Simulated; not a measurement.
NiPt: the effect of functional

NiPt:

```xyz
2
Lattice="1.3801 0.7968 4.3126 -1.3801 0.7968 4.3126 0.0000 -1.5937 4.3126" Properties=species:S:1:pos:R:3 pbc="T T T"
Pt    0.0000    0.0000    6.4689
Ni    0.0000    0.0000    0.0000
```

The cell comes from a database or a generator and needn't be the stable form of this composition.

The cell isn't the ideal one: volume scaled by 1.06.

Alike in all runs:

| Quantity | Value |
| --- | --- |
| Program | unnamed code |
| Task | single point |
| Potentials or basis | all-electron LAPW, scalar-relativistic |
| Cutoff | 276 eV (chosen from the basis error) |
| Basis error allowed | 0.001 eV/atom |
| k mesh | 11 × 11 × 11 |
| Occupations | fermi-dirac, width 0.05 eV |
| Spin | collinear spin, ferromagnetic start |
| Starting moments | [0.0, 1.0] μB |

```csv
functional,pressure (GPa),moment (μB)
LDA,-23.3,1.03
PBEsol,-17.9,1.06
r2SCAN,?,?
```

Question: What does the run with functional r2SCAN give?

Answer: Pressure -11.6 GPa; moment 1.13 μB.

Wall times with 2 atoms in the input: LDA single point, 56 s on 2 threads of Arm Neoverse V2; PBEsol single point, 83 s on 2 threads of Arm Neoverse V1; r2SCAN single point, 87 s on 2 threads of Arm Neoverse V2. This isn't a like-for-like benchmark. The hosts were shared with other jobs. The program was a development build.
